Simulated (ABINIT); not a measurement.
**TiSeS: relaxation of cell and atoms with LDA**

The system is TiSeS.

```
Se Ti S
1.0
     3.48827    0.00000    0.00000
    -1.74413    3.02093    0.00000
     0.00000    0.00000    6.18189
Se Ti S
1 1 1
Direct
  0.66667 0.33333 0.24321
  0.33333 0.66667 0.98598
  0.00000 0.00000 0.77081
```

The cell comes from a database or a generator and needn't be the stable form of this composition.

```
Program                     : ABINIT 10.8.3 (patched build)
Task                        : relaxation of cell and atoms
Functional                  : LDA
Potentials or basis         : PseudoDojo NC SR LDA v0.4.1 standard
Cutoff                      : 1170 eV
k mesh                      : 7 × 7 × 4
Occupations                 : fermi-dirac, width 0.05 eV
Spin                        : no spin polarisation
Cell freedom (optcell)      : 2
Optimiser (ionmov)          : 2
Cutoff smearing ecutsm (Ha) : 0.5
Force stop (Ha/bohr)        : 2e-05
```

```
Relaxed volume                         : 18.64 Å³/atom
Relaxed cell                           : a = 3.372 Å, b = 3.372 Å, c = 5.680 Å, α = 90.00°, β = 90.00°, γ = 120.00°
Space group after relaxing (to 0.05 Å) : P3m1 (No. 156)
Energy gained by relaxing              : 42.8 meV/atom
Ionic steps                            : 13
Pressure after relaxing                : 0.0 GPa
Band gap on the k mesh                 : none (metal or under the smearing width)
```

The path:
```
step  energy change (eV)  largest force (eV/Å)  pressure (GPa)  volume (Å³)
   1              0.0000                0.3000           -5.20        65.14
   2             -0.0320                0.1391           -3.85        64.11
   3             -0.0701                0.4435            0.24        61.30
   4             -0.0741                0.4000            0.10        61.23
   5             -0.0899                0.1205           -0.31        60.16
   6             -0.0910                0.1061           -0.34        60.11
   7             -0.1108                0.4569           -0.01        57.68
   8             -0.1153                0.4815            0.03        56.99
   9             -0.1228                0.3583            0.20        55.31
  10             -0.1266                0.2151           -0.15        55.91
  11             -0.1283                0.0186           -0.11        56.00
  12             -0.1283                0.0011           -0.02        55.96
  13             -0.1283                0.0004            0.00        55.93
```

Final structure:
```yaml
crystal:
  lattice:
    - [3.37220, 0.00000, 0.00000]
    - [-1.68610, 2.92041, 0.00000]
    - [0.00000, 0.00000, 5.67954]
  atoms:
    - { symbol: Se, position: [0.66667, 0.33333, 0.26813] }
    - { symbol: Ti, position: [0.33333, 0.66667, 0.98519] }
    - { symbol: S, position: [0.00000, 0.00000, 0.74668] }
```

It took 17 min on 4 MPI ranks on Arm Neoverse V1 (shared host), peak memory 0.44 GiB a rank.
